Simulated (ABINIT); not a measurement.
The system is DyN.

```
Dy N
1.0
     0.00000    2.45250    2.45250
     2.45250    0.00000    2.45250
     2.45250    2.45250    0.00000
Dy N
1 1
Direct
  0.00000 0.00000 0.00000
  0.50000 0.50000 0.50000
```

- Program: ABINIT 10.8.3 (patched build)
- Task: relaxation of cell and atoms
- Functional: LDA
- Potentials or basis: JTH PAW LDA v2.0
- Cutoff: 707 eV
- k mesh: 7 × 7 × 7
- Occupations: fermi-dirac, width 0.05 eV
- Spin: collinear spin, ferromagnetic start
- Starting moments: [5.0, 0.0] μB

At the start: pressure -10.8 GPa; volume 14.75 Å³/atom.

Problem. How do energy, volume and symmetry change on relaxing?

Solution. Over 5 steps the energy falls by 36.6 meV/atom and the volume is 13.74 Å³/atom (-6.9 %); space group Fm-3m (No. 225, to 0.05 Å); moment 5.03 μB per cell.

Step by step:
```tsv
step	energy change (eV)	largest force (eV/Å)	pressure (GPa)	volume (Å³)
1	0.0000	0.0000	-10.81	29.50
2	-0.0517	0.0000	-6.22	28.54
3	-0.0730	0.0000	0.76	27.36
4	-0.0733	0.0000	-0.05	27.48
5	-0.0733	0.0000	0.00	27.47
```

Final structure:
```
Dy N
1.0
     0.00000    2.39489    2.39489
     2.39489    0.00000    2.39489
     2.39489    2.39489    0.00000
Dy N
1 1
Direct
  0.00000 0.00000 0.00000
  0.50000 0.50000 0.50000
```

Caveat: the magnetic or orbital state may not be the lowest; without U or exact exchange the f levels are misplaced, which can close gaps and shift moments and volumes.

A run of the LDA cell relaxation behind this (2 atoms in its input) took 2.7 min of wall time on 4 MPI ranks of Arm Neoverse V2. Launch command: `mpirun --bind-to none -np 4 abinit run.abi > log 2>&1`. The host was shared, so the time is rough.
